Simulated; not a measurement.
## RbO: how the k-point mesh moves the results

These are results of DFT r2SCAN, scalar-relativistic, plane waves, PAW, not measurements.

```
Rb O
1.0
    -2.10050    2.99150    3.53750
     2.10050   -2.99150    3.53750
     2.10050    2.99150   -3.53750
Rb O
2 2
Cartesian
  0.0000 0.0000 1.7688
  0.0000 0.0000 5.3063
  0.0000 3.7394 0.0000
  0.0000 2.2436 0.0000
```

The plane-wave cutoff is 500 eV, the occupation rule is Gaussian smearing, 0.02 eV and the spin treatment is unpolarised.

The atoms stay fixed while the k-point mesh is varied. ΔE is the energy extrapolated to zero smearing, less that of the reference run (12×12×12). The cell isn't necessarily relaxed at this level. The meshes are Γ-centred. Pressure is positive in compression.

Q: Tried: 1×1×1, 2×2×2, 4×4×4, 6×6×6, 8×8×8, 10×10×10, 12×12×12. From which k-point mesh on does the energy per atom stay within 100, 10 and 1 meV of the reference?

A: 1×1×1 for 100 meV, 2×2×2 for 10 meV, 4×4×4 for 1 meV. The reference itself isn't shown to be converged. At 2×2×2, where the energy is within 10 meV, force components still miss by up to 0.046 eV/Å, where the largest force is 0.202 eV/Å.

```csv
mesh,ΔE (meV/atom),P (GPa),largest change of a force component (eV/Å),gap on mesh (eV),irreducible points
1×1×1,92.8,0.03,0.923,2.369,1
2×2×2,3.75,-0.23,0.046,2.263,5
4×4×4,0.02,-0.32,0.000,2.272,18
6×6×6,0.00,-0.32,0.000,2.205,46
8×8×8,0.00,-0.32,0.000,2.163,95
10×10×10,0.00,-0.32,0.000,2.169,171
12×12×12,0.00,-0.32,0.000,2.184,280
```

Cost: 7 timed runs behind this (r2SCAN single point; inputs of 4 atoms) took 1.4 to 18 s of wall time each (median 4.2 s), on 2 threads (processor not recorded). The program was a development build.
